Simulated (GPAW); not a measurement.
# TaRu (P1) in GPAW: relaxation of the atoms with vdW-DF

Aim: the relaxation of the atoms of TaRu with vdW-DF.

Program: GPAW 26.7.0. These are calculated values, not measurements. Logs are shortened: lines on timing, memory, paths and dates and some standing lists are left out, and cuts for length are marked. The log counts tension as positive stress, the text compression.

## (1) The cell of the first run

The typed cell holds 2 atoms: a = 3.010 Å, b = 3.083 Å, c = 3.421 Å, α = 83.47°, β = 84.84°, γ = 89.05°.

## (2) Relaxation of the atoms, vdW-DF (cell sheared at random, sigma 0.1, atoms nudged by 0.01 Å)

run.py

```python
from ase.io import read, write
from ase.optimize import BFGS
from ase.units import Bohr
from gpaw import GPAW, PW
from gpaw.elf import elf_from_dft_calculation

atoms = read('TaRu.xyz')

calc = GPAW(mode=PW(600),
            xc={'name': 'vdW-DF', 'backend': 'libvdwxc'},
            kpts={'size': (6, 6, 6), 'gamma': True},
            occupations={'name': 'fermi-dirac', 'width': 0.05},
            setups={'Ru': '8', 'Ta': '5'},
            nbands=-14,
            convergence={'density': 1e-05, 'energy': 1e-05},
            maxiter=150,
            txt='gpaw.txt')
atoms.calc = calc
opt = BFGS(atoms, trajectory='relax.traj', logfile='-')
done = opt.run(fmax=0.02, steps=60)
calc.write('gs.gpw')
write('result.traj', atoms)
print('Converged:', done)
print('Cell:', atoms.cell.cellpar().round(4))
print('Volume:', round(atoms.get_volume(), 4))
print(atoms.get_scaled_positions().round(5))

# fields on the real-space grid
write('density.cube', atoms, data=calc.get_pseudo_density() * Bohr**3)
write('potential.cube', atoms, data=calc.get_electrostatic_potential())
write('elf.cube', atoms, data=elf_from_dft_calculation(calc).data)
```

TaRu.xyz

```xyz
2
Lattice="3.0070032000 0.0213436500 0.1366946700 0.0213436500 3.0780519900 0.1750795400 0.1517386900 0.1943480400 3.4122499100" Properties=species:S:1:pos:R:3 pbc="T T T"
Ta     1.5909345468      1.6465957858      1.8604151452
Ru     3.0061114232      0.0216197042      0.1382915848
```

Potentials or basis: GPAW PAW data sets (gpaw-data 1.2.1), other valence, pw.

Command:

```sh
OMP_NUM_THREADS=1 python run.py
```

gpaw.txt:

```text
__  _  _
 | _ |_)|_||  |
 |__||  | ||/\| - 26.7.0

Input parameters:
  mode=PW(ecut=600.0),
  convergence={'density': 1e-05, 'energy': 1e-05},
  kpts=MonkhorstPack(size=(6, 6, 6), gamma=True),
  maxiter=150,
  nbands=-14,
  occupations=Occupations(name='fermi-dirac', width=0.05),
  setups={'Ru': '8', 'Ta': '5'},
  xc=XC(name='vdW-DF', backend='libvdwxc')

Diagonalizing LCAO Hamiltonian
Converting LCAO to pw mode

        Ta

          Ru

Atoms  # Å, Bohr magnetons
|   | symbol |        x |        y |        z |    initial magnetic moments |
|---|--------|----------|----------|----------|-----------------------------|
| 0 |     Ta | 1.590935 | 1.646596 | 1.860415 | ( 0.0000,  0.0000,  0.0000) |
| 1 |     Ru | 3.006111 | 0.021620 | 0.138292 | ( 0.0000,  0.0000,  0.0000) |

Unit cell  # Å
| periodic |        x |        y |        z |  lengths |    angles |
|----------|----------|----------|----------|----------|-----------|
|      yes | 3.007003 | 0.021344 | 0.136695 | 3.010184 | 83.473599 |
|      yes | 0.021344 | 3.078052 | 0.175080 | 3.083101 | 84.836293 |
|      yes | 0.151739 | 0.194348 | 3.412250 | 3.421147 | 89.050390 |

Number of symmetries: 1
Symmetry operations  # r_c * U_cc + t_c -> r_c
|   | kind |            matrix            |
|---|------|------------------------------|
| 0 |  E   |  1, 0, 0,  0, 1, 0,  0, 0, 1 |

BZ-sampling:
  Number of BZ points: 216
  Number of IBZ points: 112

  Monkhorst-Pack size: [6, 6, 6]
  Monkhorst-Pack shift: [0.08333333333333333, 0.08333333333333333, 0.08333333333333333]

K-points  # in reciprocal-cell coordinates
|     |                                coordinates |     weight |
|-----|--------------------------------------------|------------|
|   0 | (  0.00000000,   0.00000000,   0.00000000) | 0.00462963 |
|   1 | (  0.00000000,   0.00000000,   0.16666667) | 0.00925926 |
|   2 | (  0.00000000,   0.00000000,   0.33333333) | 0.00925926 |
|   3 | (  0.00000000,   0.00000000,   0.50000000) | 0.00462963 |
|   4 | (  0.00000000,   0.16666667,  -0.33333333) | 0.00925926 |
|   5 | (  0.00000000,   0.16666667,  -0.16666667) | 0.00925926 |
|   6 | (  0.00000000,   0.16666667,   0.00000000) | 0.00925926 |
|   7 | (  0.00000000,   0.16666667,   0.16666667) | 0.00925926 |
|   8 | (  0.00000000,   0.16666667,   0.33333333) | 0.00925926 |
|   9 | (  0.00000000,   0.16666667,   0.50000000) | 0.00925926 |
| ... |                                            |            |
| 111 | (  0.50000000,   0.50000000,   0.50000000) | 0.00462963 |

Plane wave coefficients: 1068
Cutoff: 600.0 eV

Spin-components: 1 (collinear spins)
Bands:           20
Projectors:      12
Spin-degeneracy: 2
Datatype:        complex128

Parallelization:
  kpt:    1
  domain: 1
  band:   1

Density:
  Valence electrons: 13.0
  Components: 1
  Grid points: [18 18 20]
  Charge: 0.0  # |e|

Potential:
  Grid points: [18 18 20]

species:
  Ta:
    name:    Tantalum
    Z:       73.0
    valence: 5
    core:    68
    charge:  0.0  # [|e|]
    compensation charges:
      type: gauss
      rc: 0.47  # [Å]
      lmax: 2
    cutoffs:
      filter: 2.63  # [Å]
      core: 3.60  # [Å]
    projectors
    | kind |    occ | energy [eV] | rcut [Å] |
    |------|--------|-------------|----------|
    |   6s |  2.000 |      -5.377 |    1.482 |
    |   6p |  0.000 |      -1.371 |    1.482 |
    |   5d |  3.000 |      -3.553 |    1.482 |
    |    s |        |      21.834 |    1.482 |
    |    p |        |      25.840 |    1.482 |
    |    d |        |      23.658 |    1.482 |

    Using partial waves for Ta as LCAO basis

  Ru:
    name:    Ruthenium
    Z:       44.0
    valence: 8
    core:    36
    charge:  0.0  # [|e|]
    compensation charges:
      type: gauss
      rc: 0.44  # [Å]
      lmax: 2
    cutoffs:
      filter: 2.43  # [Å]
      core: 3.17  # [Å]
    projectors
    | kind |    occ | energy [eV] | rcut [Å] |
    |------|--------|-------------|----------|
    |   5s |  1.000 |      -4.137 |    1.376 |
    |   5p |  0.000 |      -0.879 |    1.376 |
    |   4d |  7.000 |      -5.145 |    1.376 |
    |    s |        |      23.075 |    1.376 |
    |    p |        |      26.332 |    1.376 |
    |    d |        |      22.067 |    1.376 |

    Using partial waves for Ru as LCAO basis

Reference energy: -547432.567708  # eV

eigensolver:
  PPCG
  Converge bands: occupied
  niter=2

density mixing:
  MSR1-Mixer
  Pratt-step length: 0.05
  Maximum mixing coefficient: 0.75
  Old densities: 10
  SVD Regularization: 0.005
  Good broyden scale: 1.0
  Trust region scale: 1.0
  Backstep threshold: 4.0
  History deletion threshold: 6.0
  Fourier metric: weight=20.0, sigma=0.015

occupation numbers:
  Fermi-Dirac:
    width: 0.0500  # eV

poisson solver:
  ecut: 4800.0  # eV

xc functional:
  name: vdW-DF with libvdwxc
  Mode: serial
  Semilocal: GGA_X_PBE_R+LDA_C_PW with 2 nearest neighbor stencil
  Local blocksize: 36 x 36 x 40
  PAW datasets: revPBE

convergence criteria:
- Maximum integral of absolute [dens]ity change: 1e-05 electrons / valence electron
- Maximum [total energy] change in last 3 cyles: 1e-05 eV / valence electron
- Maximum integral of absolute [eigenst]ate change: 4e-08 eV^2 / valence electron
maximum number of iterations: 150

SCF iterations
|iter     | |      energy | eigst |  dens |
|---------|-|-------------|-------|-------|
|iter:   1| | -152.259019 | +0.10 |       |
|iter:   2| | -152.022925 | -1.77 | -0.85 |
|iter:   3| | -151.577633 | -2.27 | -0.92 |
|iter:   4| | -151.475632 | -2.44 | -1.23 |
|iter:   5| | -151.478060 | -3.58 | -1.87 |
|iter:   6| | -151.481868 | -3.27 | -2.16 |
|iter:   7| | -151.481843 | -5.29 | -3.12 |
|iter:   8| | -151.481838c| -6.47 | -3.60 |
|iter:   9| | -151.481838c| -7.24 | -4.32 |
|iter:  10| | -151.481838c| -8.07c| -4.90 |
|iter:  11| | -151.481838c| -8.31c| -5.64c|

Converged in 11 steps
Energy contributions relative to reference atoms: (reference = -547432.567708)

Energy contributions:
  Kinetic:          20.802037
  Coulomb:         -23.711214
  Zero:              0.467389
  External:          0.000000
  Xc:             -149.031737
  Entropy:          -0.016629
  Spinorbit:         0.000000
  ----------------------------
  Free energy:    -151.490153
  Extrapolated:   -151.481838

dipole moment: (7.836095, -8.994255, -9.534859)  # |e|*Ang

Fermi level: 11.714
Eigenvalues  # (at kpt = [0.000, 0.000, 0.000])
| band index |      eig [eV] | occ [0-2] |
|------------|---------------|-----------|
|          0 |         3.278 |     2.000 |
|          1 |         5.933 |     2.000 |
|          2 |         6.079 |     2.000 |
|          3 |         8.677 |     2.000 |
|          4 |         8.948 |     2.000 |
|          5 |        10.650 |     2.000 |
|          6 |        12.461 |     0.000 |
|          7 |        13.633 |     0.000 |
|          8 |        15.106 |     0.000 |
|          9 |        16.147 |     0.000 |
|         10 |        16.962 |     0.000 |
|         11 |        18.483 |     0.000 |
|         12 |        21.451 |     0.000 |
|         13 |        22.085 |     0.000 |
|        ... |               |           |
|         19 |        33.157 |     0.000 |

No gap
No difference between direct/indirect transitions

Forces  # eV/Ang
|        x |        y |        z |
|----------|----------|----------|
| -0.01896 | -0.00856 |  0.02653 |  # Ta   0
|  0.01896 |  0.00856 | -0.02653 |  # Ru   1

        Ta

          Ru

Atoms  # Å, Bohr magnetons
|   | symbol |        x |        y |        z |    initial magnetic moments |
|---|--------|----------|----------|----------|-----------------------------|
| 0 |     Ta | 1.590664 | 1.646473 | 1.860794 | ( 0.0000,  0.0000,  0.0000) |
| 1 |     Ru | 3.006382 | 0.021742 | 0.137913 | ( 0.0000,  0.0000,  0.0000) |

Unit cell  # Å
| periodic |        x |        y |        z |  lengths |    angles |
|----------|----------|----------|----------|----------|-----------|
|      yes | 3.007003 | 0.021344 | 0.136695 | 3.010184 | 83.473599 |
|      yes | 0.021344 | 3.078052 | 0.175080 | 3.083101 | 84.836293 |
|      yes | 0.151739 | 0.194348 | 3.412250 | 3.421147 | 89.050390 |

convergence criteria:
- Maximum integral of absolute [dens]ity change: 1e-05 electrons / valence electron
- Maximum [total energy] change in last 3 cyles: 1e-05 eV / valence electron
- Maximum integral of absolute [eigenst]ate change: 4e-08 eV^2 / valence electron
maximum number of iterations: 150

SCF iterations
|iter     | |      energy | eigst |  dens |
|---------|-|-------------|-------|-------|
|iter:   1| | -151.481866c| -5.40 |       |
|iter:   2| | -151.481866c| -7.32 | -4.27 |
|iter:   3| | -151.481866c| -7.37 | -4.29 |
|iter:   4| | -151.481865c| -7.82c| -4.78 |
|iter:   5| | -151.481866c| -8.41c| -5.16c|

Converged in 5 steps
Energy contributions relative to reference atoms: (reference = -547432.567708)

Energy contributions:
  Kinetic:          20.801545
  Coulomb:         -23.710863
  Zero:              0.467403
  External:          0.000000
  Xc:             -149.031636
  Entropy:          -0.016629
  Spinorbit:         0.000000
  ----------------------------
  Free energy:    -151.490180
  Extrapolated:   -151.481866

dipole moment: (7.837809, -8.993429, -9.538089)  # |e|*Ang

Fermi level: 11.714
Eigenvalues  # (at kpt = [0.000, 0.000, 0.000])
| band index |      eig [eV] | occ [0-2] |
|------------|---------------|-----------|
|          0 |         3.278 |     2.000 |
|          1 |         5.933 |     2.000 |
|          2 |         6.079 |     2.000 |
|          3 |         8.677 |     2.000 |
|          4 |         8.948 |     2.000 |
|          5 |        10.650 |     2.000 |
|          6 |        12.461 |     0.000 |
|          7 |        13.633 |     0.000 |
|          8 |        15.106 |     0.000 |
|          9 |        16.147 |     0.000 |
|         10 |        16.962 |     0.000 |
|         11 |        18.483 |     0.000 |
|         12 |        21.451 |     0.000 |
|         13 |        22.085 |     0.000 |
|        ... |               |           |
|         19 |        33.157 |     0.000 |

No gap
No difference between direct/indirect transitions

Forces  # eV/Ang
|        x |        y |        z |
|----------|----------|----------|
| -0.01313 | -0.00372 |  0.01875 |  # Ta   0
|  0.01326 |  0.00378 | -0.01882 |  # Ru   1

        Ta

          Ru

Atoms  # Å, Bohr magnetons
|   | symbol |        x |        y |        z |    initial magnetic moments |
|---|--------|----------|----------|----------|-----------------------------|
| 0 |     Ta | 1.590053 | 1.646299 | 1.861666 | ( 0.0000,  0.0000,  0.0000) |
| 1 |     Ru | 3.006999 | 0.021920 | 0.137038 | ( 0.0000,  0.0000,  0.0000) |

Unit cell  # Å
| periodic |        x |        y |        z |  lengths |    angles |
|----------|----------|----------|----------|----------|-----------|
|      yes | 3.007003 | 0.021344 | 0.136695 | 3.010184 | 83.473599 |
|      yes | 0.021344 | 3.078052 | 0.175080 | 3.083101 | 84.836293 |
|      yes | 0.151739 | 0.194348 | 3.412250 | 3.421147 | 89.050390 |

convergence criteria:
- Maximum integral of absolute [dens]ity change: 1e-05 electrons / valence electron
- Maximum [total energy] change in last 3 cyles: 1e-05 eV / valence electron
- Maximum integral of absolute [eigenst]ate change: 4e-08 eV^2 / valence electron
maximum number of iterations: 150

SCF iterations
|iter     | |      energy | eigst |  dens |
|---------|-|-------------|-------|-------|
|iter:   1| | -151.481891c| -4.71 |       |
|iter:   2| | -151.481891c| -6.59 | -3.92 |
|iter:   3| | -151.481891c| -6.98 | -3.94 |
|iter:   4| | -151.481891c| -7.60c| -4.42 |
|iter:   5| | -151.481890c| -7.66c| -4.75 |
|iter:   6| | -151.481891c| -7.99c| -4.69 |
|iter:   7| | -151.481891c| -8.67c| -5.31c|

Converged in 7 steps
Energy contributions relative to reference atoms: (reference = -547432.567708)

Energy contributions:
  Kinetic:          20.800519
  Coulomb:         -23.709964
  Zero:              0.467401
  External:          0.000000
  Xc:             -149.031533
  Entropy:          -0.016630
  Spinorbit:         0.000000
  ----------------------------
  Free energy:    -151.490206
  Extrapolated:   -151.481891

dipole moment: (7.841710, -8.992184, -9.545508)  # |e|*Ang

Fermi level: 11.714
Eigenvalues  # (at kpt = [0.000, 0.000, 0.000])
| band index |      eig [eV] | occ [0-2] |
|------------|---------------|-----------|
|          0 |         3.278 |     2.000 |
|          1 |         5.933 |     2.000 |
|          2 |         6.079 |     2.000 |
|          3 |         8.677 |     2.000 |
|          4 |         8.948 |     2.000 |
|          5 |        10.650 |     2.000 |
|          6 |        12.461 |     0.000 |
|          7 |        13.633 |     0.000 |
|          8 |        15.106 |     0.000 |
|          9 |        16.147 |     0.000 |
|         10 |        16.962 |     0.000 |
|         11 |        18.483 |     0.000 |
|         12 |        21.451 |     0.000 |
|         13 |        22.085 |     0.000 |
|        ... |               |           |
|         19 |        33.157 |     0.000 |

No gap
No difference between direct/indirect transitions

Forces  # eV/Ang
|        x |        y |        z |
|----------|----------|----------|
| -0.00010 |  0.00590 |  0.00165 |  # Ta   0
|  0.00008 | -0.00588 | -0.00162 |  # Ru   1

# Writing to gs.gpw (mode='')
```

It took 91 s on 1 thread of Intel Xeon Platinum 8259CL at 2.50GHz (Skylake/Cascade Lake), shared host; peak memory 0.21 GiB.

What came out:

* Free energy: -151.4902 eV
* Energy gained by relaxing: 0.0 meV/atom
* Ionic steps: 3
* Largest force after relaxing: 0.006 eV/Å
* Band gap on the k mesh: none (metal or under the smearing width)

Forces on the atoms (eV/Å):
```
Ta   0.000  0.006  0.002
Ru   0.000 -0.006 -0.002
```

Final structure:
```cif
data_structure
_symmetry_space_group_name_H-M 'P 1'
_symmetry_Int_Tables_number 1
_cell_length_a 3.0102
_cell_length_b 3.0831
_cell_length_c 3.4211
_cell_angle_alpha 83.474
_cell_angle_beta 84.836
_cell_angle_gamma 89.050
_cell_volume 31.42
loop_
_atom_site_label
_atom_site_type_symbol
_atom_site_fract_x
_atom_site_fract_y
_atom_site_fract_z
_atom_site_occupancy
Ta1 Ta 0.50001 0.49982 0.49991 1
Ru1 Ru 0.99999 0.00018 0.00009 1
```

Caveat: the real-space grid changes only in steps as the cell moves; the PAW data sets were made with another functional, which shifts forces and pressure a little. Spin-orbit coupling is left out, which matters for the levels of Ta.
